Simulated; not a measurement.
The cell is LaGaO3 (Pm-3m) from a database of computed structures; cell and atoms were relaxed with r2SCAN. The symmetry is Pm-3m (No. 221, cubic); conventional cell a = 3.878 Å, 11.67 Å³ an atom. Around La lie 12 O at 2.74 Å; around Ga lie 6 O at 1.94 Å; around O lie 2 Ga at 1.94 Å and 4 La at 2.74 Å.

```yaml
crystal:
  lattice:
    - [3.87815, 0.00000, 0.00000]
    - [0.00000, 3.87815, 0.00000]
    - [0.00000, 0.00000, 3.87815]
  atoms:
    - { symbol: La, position: [0.50000, 0.50000, 0.50000] }
    - { symbol: Ga, position: [0.00000, 0.00000, 0.00000] }
    - { symbol: O, position: [0.00000, 0.50000, 0.00000] }
    - { symbol: O, position: [0.00000, 0.00000, 0.50000] }
    - { symbol: O, position: [0.50000, 0.00000, 0.00000] }
```

The questions ask for values computed with a plane-wave code on this geometry. Non-magnetic throughout; all numbers are computed.

(1) What gap does r2SCAN give, and where are the band edges?

(2) How does the gap change from r2SCAN to PBE+SOC (6×6×6)?

(3) How does the gap change from r2SCAN to PBE0 (4×4×4)?

(4) Order these levels by the gap that they give, smallest first.
A. DDH-PBE0
B. PBE0
C. PBE
D. LDA
E. HSE06
F. Hartree-Fock
G. r2SCAN

(5) Roughly how does the cost of the PBE+SOC run (6×6×6) compare with r2SCAN's (6×6×6)?

(6) How strongly does the crystal screen a field with clamped ions (PBE)?

(7) Relaxed again with PBEsol, is the cell stable at the zone centre, and where do its optical modes lie?

Results:

(1) r2SCAN gives an indirect gap of 3.89 eV, from R to Γ; the least direct gap is 4.13 eV at Γ.

(2) With PBE+SOC the valence top lies at R and the conduction bottom at Γ, 3.41 eV higher; the smallest vertical gap, at Γ, is 3.61 eV. Spin-orbit coupling itself accounts for -0.010 eV. The gap differs by -0.48 eV from r2SCAN's.

(3) The PBE0 gap is indirect, 5.47 eV (R to Γ), below the direct gap of 5.73 eV at Γ. The gap differs by +1.57 eV from r2SCAN's.

(4) D (3.34 eV), C (3.42 eV), G (3.89 eV), E (4.73 eV), A (4.96 eV), B (5.47 eV), F (12.87 eV).

(5) About 3 times as much (22 core-seconds against 7 core-seconds, on 4 threads of Arm Neoverse V1 (shared host)).

(6) The electronic dielectric tensor ε∞ is 5.23 in all directions. Born charges, averaged over directions: La +4.50, Ga +3.24, O -2.58 e.

(7) The zone-centre optical frequencies run from 66 to 655 cm⁻¹, none imaginary (the rest of the zone wasn't tested). With the long-range field the highest mode reaches 714 cm⁻¹.

Only the levels marked +SOC include spin-orbit coupling.

The meshes of the hybrids are coarse, so their gaps aren't converged to the digits shown.
